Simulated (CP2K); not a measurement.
Ta2C:

```
Ta C
1.0
     3.10590    0.00000    0.00000
    -1.55295    2.68979    0.00000
     0.00000    0.00000    4.94640
Ta C
2 1
Direct
  0.66667 0.33333 0.74799
  0.33333 0.66667 0.25201
  0.00000 0.00000 0.00000
```

Base run:

| Property | Result |
| --- | --- |
| Program | CP2K 2026.2 |
| Functional | r2SCAN |
| Potentials or basis | POTENTIAL_UZH Ta GTH-PBE-q13, C GTH-PBE-q4; TZVP-MOLOPT-PBE-GTH basis |
| Density cutoff | 9184 eV |
| k mesh | 10 × 10 × 6 |
| Occupations | fermi-dirac, width 0.05 eV |
| Spin | no spin polarisation |

Its results: band gap on the k mesh none (metal or under the smearing width); pressure 1.0 GPa; largest force 0.257 eV/Å.

Question: After a change of settings the same cell gave: band gap on the k mesh none (metal or under the smearing width); pressure 3.7 GPa; largest force 0.146 eV/Å. Which change was it?
A. functional from r2SCAN to AM05
B. functional from r2SCAN to rev-vdW-DF2
C. functional from r2SCAN to revPBE
D. functional from r2SCAN to LDA

Answer: C.

Caveats: the potentials were made for another functional, which shifts forces and pressure; the basis of atomic orbitals isn't converged, which shifts pressures, moduli and gaps.

Runs at the PBE level aren't shown here.

Run times: 6 timed runs behind this (inputs of 3 atoms) needed 1.8 to 5.8 min of wall time each (median 2.5 min), on one thread of Arm Neoverse V2. Launch command: `OMP_NUM_THREADS=1 cp2k.psmp -i ta2c_charges.inp -o ta2c_charges.out`. The hosts were shared with other jobs.
